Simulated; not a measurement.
## Structures of Sb2Ru: which is lowest?

Plane-wave DFT with scalar-relativistic PAW potentials, cutoff 420 eV, Γ-centred meshes chosen by cell and gap, Gaussian smearing with energies taken to zero width. Every cell was relaxed (cell and atoms) in a run of its own, within the symmetry of its start. Functional: LDA.

Relaxed structures (starts from databases or built by putting these elements on another compound's sites):
A. Pnnm, 6 atoms in the computed cell, a = 5.918 Å, b = 6.621 Å, c = 3.158 Å; sites (symmetry × multiplicity) Sb ..m × 4, Ru ..2/m × 2; start: built
B. P2_1/m, 12 atoms in the computed cell, a = 6.410 Å, b = 3.219 Å, c = 12.542 Å, β = 96.7°; sites (symmetry × multiplicity) Sb m × 2 + m × 2 + m × 2 + m × 2, Ru m × 2 + m × 2; start: built

Rank them by energy. Could pressure change the order?

| structure | group | E − E(lowest) (meV/atom) | V (Å³/atom) | gap on mesh (eV) |
| --- | --- | --- | --- | --- |
| A | Pnnm | 0.0 | 20.62 | 0.00 |
| B | P2_1/m | 206 | 21.42 | 0.00 |

A is lowest, 206 meV/atom under B. The lowest is also the densest of these, so pressure wouldn't bring one of the others in at first order. Other structures may lie lower than all of these, and vibrations aren't counted.

Spin-orbit coupling is left out, which matters for the bands of heavy elements.

Of two timed runs behind this (LDA cell relaxation; inputs of 6 to 12 atoms), the shorter took 2.8 min of wall time and the longer 5.1 min, on 1 to 2 threads of Arm Neoverse V2 or virtual AMD Turin (Zen 5). Launch command of the longer: `dft run input.yaml --threads 2 --pin off --max-ram 5120MiB --backend cpu --events-out ev --progress --plain --runs-dir out`. The hosts were shared, and the program was a development build.
